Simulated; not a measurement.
## Na2Te single point

input.yaml

```yaml
crystal:
  lattice:
    - [0.0, 3.695157, 3.695157]
    - [3.695157, 0.0, 3.695157]
    - [3.695157, 3.695157, 0.0]
  atoms:
    - { symbol: Te, position: [0.0, 0.0, 0.0] }
    - { symbol: Na, position: [0.25, 0.25, 0.25] }
    - { symbol: Na, position: [0.75, 0.75, 0.75] }
  symmetry: { tolerance: 0.0003 }
kpoints:
  mp_grid: { grid: [6, 6, 6], shift: [0, 0, 0] }
  band_path:
    path:
      - [0.0, 0.0, 0.0]
      - [0.5, 0.0, 0.5]
      - [0.625, 0.25, 0.625]
      - [0.375, 0.375, 0.75]
      - [0.0, 0.0, 0.0]
      - [0.5, 0.5, 0.5]
      - [0.5, 0.25, 0.75]
      - [0.5, 0.0, 0.5]
    npoints: 20
magnetization:
  spin_polarized: false
scf:
  occupations: { method: fermi_dirac }
  lower_state_search: "off"
  max_iter: 200
hamiltonian:
  pseudopotentials: { kind: paw }
  xc: pbe
basis:
  ecutwfc: 420
  fft_grid_basis: typed
output:
  forces: true
  stress: true
  eigenvalues: true
  bader: true
  populations: true
  elf: true
  write_potential: true
  volumetric_format: npy
  dos:
    e_range: [-12, 8]
    de: 0.05
    projected: { site_lists: { Na: [Na], Te: [Te] } }
checkpoint:
  read: saved_state
```

Run as

```sh
dft run input.yaml --threads 1 --pin off --max-ram 2560MiB --backend cpu --events-out ev --progress --plain --runs-dir out
```

The run starts from an earlier solution of this cell. 

Excerpt of what it printed:

```
Pseudopotentials: kind: paw
Pseudopotential: Te, paw, valence charge 16, recommended cutoff 420 eV (normal), Te.paw
Pseudopotential: Na, paw, valence charge 9, recommended cutoff 420 eV (normal), Na.paw
Functional definition: PBE
  exchange = pbe_x(kappa = kappa, mu = beta*pi^2/3)
  correlation = pbe_c(beta = beta)
Crystal: 3 atoms, lattice volume = 100.909 Å³
Basis set: ecut = 420 eV, 1989 PW (Γ), exchange–correlation on 72×72×72 points (8 copies of the dense FFT grid, shifted against one another)
Bands: 21, of which v1, the nominal top of the filled ones, is band 17 counted from 1 (16 counted from 0)
Symmetry: 48 space group operations
Space group: Fm-3m (ITA 225), of the structure as read, at distance tolerance 1.4e-3 Å
k-points: 16 of 216
Initial density: read from a saved state, or passed on in memory by an earlier SCF of this step, an earlier step, the calling program or the single point that the run made first
Functional: x = pbe(κ = 0.804, μ = 0.2195), c = pbe(β = 0.0667)
SCF iter   1: F=—  Δρ=3.16e-4  dr2=6.60e-5
SCF iter   2: F=—  Δρ=1.37e-4  dr2=1.15e-5
SCF iter   3: F=—  Δρ=3.82e-5  dr2=1.11e-6
SCF iter   4: F=-9955.6060 eV  Δρ=7.52e-6  dr2=6.73e-8
Free energy (F): -9955.6060 eV
Harris-Foulkes:  -9955.6060 eV  (|F-HF|=6.39e-7)
Internal energy: -9955.6060 eV  (E = F + TS)
E sigma→0 (E₀):  -9955.6060 eV
Entropy (-TS):    0.0000 eV (-0.002 meV/atom)
Fermi energy:    3.6939 eV
--- Per-component energies (eV) ---
  E_band       = -763.4073
  E_kinetic    = 422.2247
  E_local      = -4394.1399  (includes V_loc(G=0)·N_el)
  E_nonlocal   = -79.5261
  E_hartree    = 1976.9432
  E_xc         = -202.6363
  E_vxc        = -204.8600  (∫ρ·V_xc dr)
  E_paw        = -5189.4023  (= ΣΔE_a)
  E_vpaw       = -461.0008  (= ΣTr[D̂ρ^β])
  E_aug_tail   = -0.0003  (compensation charges beyond the density's cutoff)
  E_ewald      = -2489.0690
  E_smearing   =  0.0000  (= −TS)
--- Stress (GPa, compression-positive) ---
       -0.4342       0.0000       0.0000
        0.0000      -0.4342       0.0000
        0.0000       0.0000      -0.4342
  P = ⅓ Tr σ = -0.4342 GPa (-4.342 kbar)
--- Bader charges: 3 sites ---
  site symbol  charge [e]  shift [e]
     0     Te     -1.6081     0.0000
     1     Na      0.8041     0.0000
     2     Na      0.8040     0.0000
```

Origin: a database entry at a rescaled volume.

Time and hardware: the run behind this (3 atoms in its input) took 15 s of wall time on one thread (processor not recorded). The program was a development build.
